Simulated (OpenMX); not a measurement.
# TiAu (P-6m2) in OpenMX: a series of runs

One crystal, TiAu, is run at these levels: PBE; tasks: band structure.

All numbers are computed with OpenMX 3.8.5; they aren't measurements. Logs are shortened: lines on timing, memory, paths and dates and some standing lists are left out, and cuts for length are marked.

### Step 1. The crystal as given

Symmetry: P-6m2, No. 187, hexagonal system. Conventional cell: a = 2.986 Å, b = 2.986 Å, c = 4.554 Å, α = 90.00°, β = 90.00°, γ = 120.00°. Au (site symmetry -6m2) is surrounded by 6 Ti at 2.86 Å and 6 Au at 2.99 Å. Around Ti (site symmetry -6m2) lie 6 Au at 2.86 Å and 6 Ti at 2.99 Å.

Measurements of this composition are mostly on another form, of space group No. 51.

### Step 2. Band structure, PBE, non-collinear spin, zero start

TiAu.dat reads:

```
System.CurrrentDirectory             ./
System.Name                          TiAu
DATA.PATH                            ./DFT_DATA13
level.of.stdout                      1
level.of.fileout                     0
Species.Number                       2
<Definition.of.Atomic.Species
  Au  Au7.0-s3p2d2f1         Au_PBE13
  Ti  Ti7.0-s3p2d2           Ti_PBE13
Definition.of.Atomic.Species>

Atoms.Number                         2
Atoms.SpeciesAndCoordinates.Unit     FRAC
<Atoms.SpeciesAndCoordinates
    1  Au    0.3333333333    0.6666666667    0.5000000000   8.500  8.500     0.00    0.00    0.00    0.00  0  off
    2  Ti    0.0000000000    0.0000000000    0.0000000000   6.000  6.000     0.00    0.00    0.00    0.00  0  off
Atoms.SpeciesAndCoordinates>

Atoms.UnitVectors.Unit               Ang
<Atoms.UnitVectors
     2.9864759274    0.0000000000    0.0000000000
    -1.4932379637    2.5863640209    0.0000000000
     0.0000000000    0.0000000000    4.5540180000
Atoms.UnitVectors>

scf.XcType                           GGA-PBE
scf.SpinPolarization                 nc
scf.ElectronicTemperature            580.226
scf.energycutoff                     400.0
scf.maxIter                          160
scf.EigenvalueSolver                 band
scf.Kgrid                            7 7 5
scf.Mixing.Type                      rmm-diisk
scf.Init.Mixing.Weight               0.01
scf.Min.Mixing.Weight                0.001
scf.Max.Mixing.Weight                0.2
scf.Mixing.History                   40
scf.Mixing.StartPulay                15
scf.criterion                        1.0e-7
MD.Type                              nomd
Band.dispersion                      on
Band.Nkpath                          9
<Band.kpath
    8   0.000000  0.000000  0.000000    0.500000  0.000000  0.000000  G M
    5   0.500000  0.000000  0.000000    0.333333  0.333333  0.000000  M K
   10   0.333333  0.333333  0.000000    0.000000  0.000000  0.000000  K G
    5   0.000000  0.000000  0.000000    0.000000  0.000000  0.500000  G A
    8   0.000000  0.000000  0.500000    0.500000  0.000000  0.500000  A L
    5   0.500000  0.000000  0.500000    0.333333  0.333333  0.500000  L H
   10   0.333333  0.333333  0.500000    0.000000  0.000000  0.500000  H A
    5   0.500000  0.000000  0.500000    0.500000  0.000000  0.000000  L M
    5   0.333333  0.333333  0.000000    0.333333  0.333333  0.500000  K H
Band.kpath>
```

Potentials or basis: OpenMX 2013 PBE set, Au7.0-s3p2d2f1, Ti7.0-s3p2d2, grid cutoff 400 Ry.

Run with:

```sh
$ openmx TiAu.dat -nt 1 > TiAu.std
```

TiAu.out:

```text
Required cutoff energy (Ryd) for 3D-grids = 400.0000
      Used cutoff energy (Ryd) for 3D-grids = 423.0802, 423.0802, 388.5976
  Num. of grids of a-, b-, and c-axes = 32, 32, 54

  Num.Grid1.    32
  Num.Grid2.    32
  Num.Grid3.    54

  Cell_Volume =    237.377700661070 (Bohr^3)
  GridVol     =      0.004292854830 (Bohr^3)
  Cell vectors (bohr) of the grid cell (gtv)
    gtv_a =  0.176363161696,  0.000000000000,  0.000000000000
    gtv_b = -0.088181580848,  0.152734978319,  0.000000000000
    gtv_c =  0.000000000000,  0.000000000000,  0.159367521612
    |gtv_a| =  0.176363161696
    |gtv_b| =  0.176363161695
    |gtv_c| =  0.159367521612

***********************************************************

***********************************************************
                  SCF history at MD= 1
***********************************************************

   SCF=   1  NormRD=  1.000000000000  Uele= -30.444219941623
   SCF=   2  NormRD=  3.322552285654  Uele= -30.475585755268
   SCF=   3  NormRD=  3.305595134058  Uele= -30.478035956293
   SCF=   4  NormRD=  1.764196979349  Uele= -30.727362105682
   SCF=   5  NormRD=  1.112313205253  Uele= -30.975202823015
   SCF=   6  NormRD=  0.769084446947  Uele= -31.207638349755
   SCF=   7  NormRD=  0.548139331716  Uele= -31.348369480042
   SCF=   8  NormRD=  0.406085281971  Uele= -31.436276452926
   SCF=   9  NormRD=  0.310145901547  Uele= -31.491310291771
   SCF=  10  NormRD=  0.242053295749  Uele= -31.525915339346
   SCF=  11  NormRD=  0.191571035067  Uele= -31.547798526496
   SCF=  12  NormRD=  0.152903587106  Uele= -31.561736556332
   SCF=  13  NormRD=  0.122636244195  Uele= -31.570692975474
   SCF=  14  NormRD=  0.098627021702  Uele= -31.576509621016
   SCF=  15  NormRD=  0.045861674803  Uele= -31.580334237246
   SCF=  16  NormRD=  0.002833784663  Uele= -31.586675967046
   SCF=  17  NormRD=  0.005148238891  Uele= -31.589570892979
   SCF=  18  NormRD=  0.001394280685  Uele= -31.589115314308
   SCF=  19  NormRD=  0.000126726394  Uele= -31.589024083941
   SCF=  20  NormRD=  0.000030991101  Uele= -31.589036795818
   SCF=  21  NormRD=  0.000001340373  Uele= -31.589032550291
   SCF=  22  NormRD=  0.000000483069  Uele= -31.589032868000
   SCF=  23  NormRD=  0.000000012327  Uele= -31.589032833762

***********************************************************
        Total energy (Hartree) at MD = 1
***********************************************************

  Uele.        -31.589032833762

  Ukin.         63.149786292886
  UH0.       -2129.882574372988
  UH1.           0.018439311571
  Una.         -63.344158941048
  Unl.          -5.410277767530
  Uxc0.        -12.088545037784
  Uxc1.        -12.088545037784
  Ucore.      1994.758487864749
  Uhub.          0.000000000000
  Ucs.           0.000000000000
  Uzs.           0.000000000000
  Uzo.           0.000000000000
  Uef.           0.000000000000
  UvdW           0.000000000000
  Utot.       -164.887387687928

  Note:
[... 19 lines left out ...]
  (see also PRB 72, 045121(2005) for the energy contributions)

  Chemical potential (Hartree)      -0.181416309767

***********************************************************
           Eigenvalues (Hartree) of SCF KS-eq.
***********************************************************

   Chemical Potential (Hatree) =  -0.18141630976654
   Number of States            =  28.99999999999996
   Eigenvalues

   kloop=0
   k1=  -0.42857 k2=  -0.42857 k3=  -0.40000

[... 228 lines left out ...]
  d3z^2-r^2   1    0.002537892  0.002537892   0.005075784   0.000000000    90.0000    0.0000
  dx^2-y^2    1    0.001434734  0.001434734   0.002869468   0.000000000    90.0000    0.0000
  dxy         1    0.001440108  0.001440108   0.002880216   0.000000000    90.0000    0.0000
  dxz         1    0.005384562  0.005384562   0.010769124   0.000000000    90.0000    0.0000
  dyz         1    0.005353301  0.005353301   0.010706603   0.000000000    90.0000    0.0000
   sum over m      0.016150598  0.016150598   0.032301195   0.000000000
   sum over m+mul  4.710511186  4.710511186   9.421022373   0.000000000
  f5z^2-3r^2  0    0.011575488  0.011575488   0.023150977   0.000000000    90.0000    0.0000
  f5xz^2-xr^2 0    0.004258146  0.004258146   0.008516293   0.000000000    90.0000    0.0000
  f5yz^2-yr^2 0    0.004251799  0.004251799   0.008503598   0.000000000    90.0000    0.0000
  fzx^2-zy^2  0    0.006402207  0.006402207   0.012804414   0.000000000    90.0000    0.0000
  fxyz        0    0.006421141  0.006421141   0.012842282   0.000000000    90.0000    0.0000
  fx^3-3*xy^2 0    0.007318369  0.007318369   0.014636739   0.000000000    90.0000    0.0000
  f3yx^2-y^3  0    0.009145514  0.009145514   0.018291028   0.000000000    90.0000    0.0000
   sum over m      0.049372665  0.049372665   0.098745329   0.000000000
   sum over m+mul  0.049372665  0.049372665   0.098745329   0.000000000

    2   Ti          Up spin      Down spin     Sum           Diff           Angles(Deg)
            multiple
  s           0    0.995472415  0.995472415   1.990944829   0.000000000    90.0000    0.0000
   sum over m      0.995472415  0.995472415   1.990944829   0.000000000
  s           1    0.316995444  0.316995444   0.633990887   0.000000000    90.0000    0.0000
   sum over m      0.316995444  0.316995444   0.633990887   0.000000000
  s           2    0.006664631  0.006664631   0.013329263   0.000000000    90.0000    0.0000
   sum over m      0.006664631  0.006664631   0.013329263   0.000000000
   sum over m+mul  1.319132490  1.319132490   2.638264979   0.000000000
  px          0    0.983874667  0.983874667   1.967749334   0.000000000    90.0000    0.0000
  py          0    0.983893318  0.983893318   1.967786636   0.000000000    90.0000    0.0000
  pz          0    0.989917020  0.989917020   1.979834041   0.000000000    90.0000    0.0000
   sum over m      2.957685006  2.957685006   5.915370011   0.000000000
  px          1    0.107219598  0.107219598   0.214439196   0.000000000    90.0000    0.0000
  py          1    0.107187610  0.107187610   0.214375221   0.000000000    90.0000    0.0000
  pz          1    0.141522587  0.141522587   0.283045175   0.000000000    90.0000    0.0000
   sum over m      0.355929796  0.355929796   0.711859592   0.000000000
   sum over m+mul  3.313614801  3.313614801   6.627229603   0.000000000
  d3z^2-r^2   0    0.205927387  0.205927387   0.411854774   0.000000000    90.0000    0.0000
  dx^2-y^2    0    0.293883286  0.293883286   0.587766572   0.000000000    90.0000    0.0000
  dxy         0    0.296291664  0.296291664   0.592583328   0.000000000    90.0000    0.0000
  dxz         0    0.287315308  0.287315308   0.574630616   0.000000000    90.0000    0.0000
  dyz         0    0.287015195  0.287015195   0.574030390   0.000000000    90.0000    0.0000
   sum over m      1.370432840  1.370432840   2.740865679   0.000000000
  d3z^2-r^2   1   -0.005026936 -0.005026936  -0.010053872   0.000000000    90.0000    0.0000
  dx^2-y^2    1   -0.008465678 -0.008465678  -0.016931357   0.000000000    90.0000    0.0000
  dxy         1   -0.008405532 -0.008405532  -0.016811065   0.000000000    90.0000    0.0000
  dxz         1   -0.010083121 -0.010083121  -0.020166242   0.000000000    90.0000    0.0000
  dyz         1   -0.010063146 -0.010063146  -0.020126291   0.000000000    90.0000    0.0000
   sum over m     -0.042044413 -0.042044413  -0.084088827   0.000000000
   sum over m+mul  1.328388426  1.328388426   2.656776853   0.000000000

***********************************************************
                     Orbital moments
***********************************************************

   Total Orbital Moment (muB)   0.000000001   Angles  (Deg) 89.993162174  240.004034624

          Orbital moment (muB)   theta (Deg)  phi (Deg)
    1   Au   0.00000            89.99826   60.00077
    2   Ti   0.00000            89.99952  240.00161

  Decomposed Orbital Moments

    1   Au         Orbital Moment(muB)    Angles (Deg)
            multiple
  s           0    0.000000000           90.0000    0.0000
   sum over m      0.000000000           90.0000    0.0000
  s           1    0.000000000           90.0000    0.0000
   sum over m      0.000000000           90.0000    0.0000
  s           2    0.000000000           90.0000    0.0000
   sum over m      0.000000000           90.0000    0.0000
  px          0    0.000000000           89.9938  -90.0000
  py          0    0.000000000           89.9909  180.0000
  pz          0    0.000000000           90.0000  239.9958
   sum over m      0.000000000           89.9950  239.9958
  px          1    0.000000001           89.9994   90.0000
  py          1    0.000000000           89.9990    0.0000
  pz          1    0.000000001           90.0000   60.0010
   sum over m      0.000000002           89.9995   60.0010
  d3z^2-r^2   0    0.000000000           90.0000   59.9999
  dx^2-y^2    0    0.000000007           89.9999  180.3097
  dxy         0    0.000000007           89.9998   -0.3116
  dxz         0    0.000000007           90.0000    1.0246
  dyz         0    0.000000007           90.0000  180.3139
   sum over m      0.000000000           89.9904   60.0012
  d3z^2-r^2   1    0.000000000           90.0000  240.0011
  dx^2-y^2    1    0.000000002           89.9995  180.4848
  dxy         1    0.000000002           89.9998   -0.4896
  dxz         1    0.000000002           89.9997   -2.5898
  dyz         1    0.000000002           89.9998  180.4749
   sum over m      0.000000000           89.9904  240.0039
  f5z^2-3r^2  0    0.000000000           90.0000  239.9976
  f5xz^2-xr^2 0    0.000000005           90.0000  179.8296
  f5yz^2-yr^2 0    0.000000005           90.0000    0.8452
  fzx^2-zy^2  0    0.000000005           90.0000    0.7054
  fxyz        0    0.000000005           90.0000  178.7958
  fx^3-3*xy^2 0    0.000000000           90.0364  240.0048
  f3yx^2-y^3  0    0.000000000           90.0138   59.9999
   sum over m      0.000000000           90.0052   60.0017

    2   Ti         Orbital Moment(muB)    Angles (Deg)
            multiple
  s           0    0.000000000           90.0000    0.0000
   sum over m      0.000000000           90.0000    0.0000
  s           1    0.000000000           90.0000    0.0000
   sum over m      0.000000000           90.0000    0.0000
  s           2    0.000000000           90.0000    0.0000
   sum over m      0.000000000           90.0000    0.0000
  px          0    0.000000000           89.9161   90.0000
  py          0    0.000000000           89.7734    0.0002
  pz          0    0.000000000           89.9999   59.9633
   sum over m      0.000000000           89.9069   59.9635
  px          1    0.000000001           90.0001  -90.0000
  py          1    0.000000000           90.0002  180.0000
  pz          1    0.000000001           90.0000  240.0029
   sum over m      0.000000002           90.0001  240.0029
  d3z^2-r^2   0    0.000000003           90.0000   60.0001
  dx^2-y^2    0    0.000000119           90.0001  180.8456
  dxy         0    0.000000117           89.9999   -0.8603
  dxz         0    0.000000117           90.0000    0.5858
  dyz         0    0.000000118           90.0000  180.8579
   sum over m      0.000000001           89.9981  239.9998
  d3z^2-r^2   1    0.000000000           90.0000   60.0023
  dx^2-y^2    1    0.000000000           89.9772    1.6326
  dxy         1    0.000000000           90.0253  178.3119
  dxz         1    0.000000000           89.9963  172.6214
  dyz         1    0.000000001           90.0037    1.5460
   sum over m      0.000000000           90.0055   60.0024

***********************************************************
       xyz-coordinates (Ang) and forces (Hartree/Bohr)
***********************************************************

<coordinates.forces
  2
    1    Au    -0.00000   1.72424   2.27701   0.000006949870 -0.000001618059 -0.000000000000
    2    Ti     0.00000   0.00000   0.00000  -0.000007520042  0.000001944810 -0.000000000000
coordinates.forces>

***********************************************************
       Fractional coordinates of the final structure
***********************************************************

     1     Au     0.33333333330000   0.66666666670000   0.50000000000000
     2     Ti     0.00000000000000   0.00000000000000   0.00000000000000
```

It took 6.3 min on 1 thread of Arm Neoverse V1, shared host; peak memory 1.1 GiB.

What came out:

- Free energy: -4486.8458 eV
- Band gap along the path: none (metal or under the smearing width)
- Net moment: 0.00 μB per cell
- Mulliken charges: Au -0.08; Ti +0.08 e

Levels at the corners of the path, in eV from the Fermi level:
```csv
point,band 28,band 29,band 30,band 31,band 32,band 33
Γ,-0.92,0.16,0.16,0.79,0.79,0.81
M,-0.69,-0.41,-0.41,0.71,0.71,2.16
K,-0.10,-0.08,-0.08,1.11,1.11,1.54
Γ,-0.92,0.16,0.16,0.79,0.79,0.81
A,-3.75,-0.14,-0.14,1.06,1.06,1.08
L,-1.18,0.59,0.59,0.82,0.82,1.32
H,-0.53,-0.29,-0.29,0.34,0.34,2.06
A|L,-3.75,-0.14,-0.14,1.06,1.06,1.08
M|K,-0.69,-0.41,-0.41,0.71,0.71,2.16
H,-0.53,-0.29,-0.29,0.34,0.34,2.06
```

Caveat: Mulliken charges move with the basis; spin-orbit coupling is left out, which moves the levels of the heavy elements; the basis of atomic orbitals isn't converged, which shifts pressures, moduli and gaps.

### Step 3. Band structure, PBE, non-collinear spin, zero start, spin-orbit coupling

TiAu.dat: that of step 2 with these lines changed.

```diff
@@ -27,2 +27,3 @@
 scf.SpinPolarization                 nc
+scf.SpinOrbit.Coupling               on
 scf.ElectronicTemperature            580.226
```

Potentials or basis: OpenMX 2013 PBE set, Au7.0-s3p2d2f1, Ti7.0-s3p2d2, grid cutoff 400 Ry.

Run with:

```sh
$ openmx TiAu.dat -nt 1 > TiAu.std
```

Wall time 6.8 min (1 thread of Arm Neoverse V1, shared host); peak memory 1.1 GiB.

It converged, with:

| Item | Value |
| --- | --- |
| Band gap along the path | none (metal or under the smearing width) |
| Net moment | 0.00 μB per cell |
| Mulliken charges | Au -0.11; Ti +0.11 e |

Levels at the corners of the path, in eV from the Fermi level:
```tsv
point	band 28	band 29	band 30	band 31	band 32	band 33
Γ	-0.88	0.12	0.12	0.79	0.79	0.83
M	-0.67	-0.40	-0.40	0.75	0.75	2.17
K	-0.12	-0.09	0.02	0.99	1.22	1.51
Γ	-0.88	0.12	0.12	0.79	0.79	0.83
A	-3.29	-0.14	-0.14	1.06	1.06	1.08
L	-1.12	0.48	0.48	0.92	0.92	1.34
H	-0.53	-0.31	-0.21	0.34	0.39	2.04
A|L	-3.29	-0.14	-0.14	1.06	1.06	1.08
M|K	-0.67	-0.40	-0.40	0.75	0.75	2.17
H	-0.53	-0.31	-0.21	0.34	0.39	2.04
```

Caveat: Mulliken charges move with the basis; total energies with and without spin-orbit coupling shouldn't be compared in this program; the basis of atomic orbitals isn't converged, which shifts pressures, moduli and gaps.
